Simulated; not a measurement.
Structure relaxation of CaGe₂Pd₂

These are results of DFT PBE, scalar-relativistic, plane waves, PAW, not measurements. Cutoff 420 eV, Γ-centred k mesh, Gaussian smearing, no spin polarisation in the final step.

The start is a database structure of CaGe₂Pd₂, space group I4/mmm (No. 139).

```yaml
crystal:
  lattice:
    - [-2.15458, 2.15458, 5.05605]
    - [2.15458, -2.15458, 5.05605]
    - [2.15458, 2.15458, -5.05605]
  atoms:
    - { symbol: Ca, position: [0.00000, 0.00000, 0.00000] }
    - { symbol: Ge, position: [0.37621, 0.37621, 0.00000] }
    - { symbol: Ge, position: [0.62379, 0.62379, 0.00000] }
    - { symbol: Pd, position: [0.75000, 0.25000, 0.50000] }
    - { symbol: Pd, position: [0.25000, 0.75000, 0.50000] }
```

Steps on the 12×12×12 mesh (5 atoms). 3 of 5 steps are shown, and the free energy counts from the last. Trial steps that were taken back and renewals of the plane-wave basis can be among the rows.

```csv
step,ΔF (meV/atom),V (Å³/atom),P (GPa),largest force component (eV/Å)
1,4.0,18.78,2.58,0.041
2,0.2,19.33,-0.24,0.064
5,0.0,19.30,0.00,0.001
```

A final relaxation ran on a 12×12×12 mesh. The relaxed crystal, I4/mmm (No. 139):

```cif
data_structure
_symmetry_space_group_name_H-M 'I4/mmm'
_symmetry_Int_Tables_number 139
_cell_length_a 4.3569
_cell_length_b 4.3569
_cell_length_c 10.1678
_cell_angle_alpha 90.000
_cell_angle_beta 90.000
_cell_angle_gamma 90.000
_cell_volume 193.01
loop_
_atom_site_label
_atom_site_type_symbol
_atom_site_symmetry_multiplicity
_atom_site_Wyckoff_symbol
_atom_site_fract_x
_atom_site_fract_y
_atom_site_fract_z
_atom_site_occupancy
Ca1 Ca 2 a 0.00000 0.00000 0.00000 1
Ge1 Ge 4 e 0.00000 0.00000 0.37508 1
Pd1 Pd 4 d 0.00000 0.50000 0.25000 1
```

For CaGe₂Pd₂, the volume per atom is 19.30 Å³, the density is 6.85 g/cm³ and the energy over the elements is -0.71 eV/atom. The gap on the 12×12×12 mesh is 0 eV (a metal).

Formation energies are uncorrected and refer to the elements' standard structures at the same level.

The final run used a 12×12×12 mesh on its 5-atom cell and 0.10 eV smearing. For metals, differences of a few meV/atom aren't resolved.

Symmetry constrained the relaxation, so the result can be a saddle point.

Cost: 2 runs of about 3.9 core-minutes in all, on Arm Neoverse V1 (shared hosts).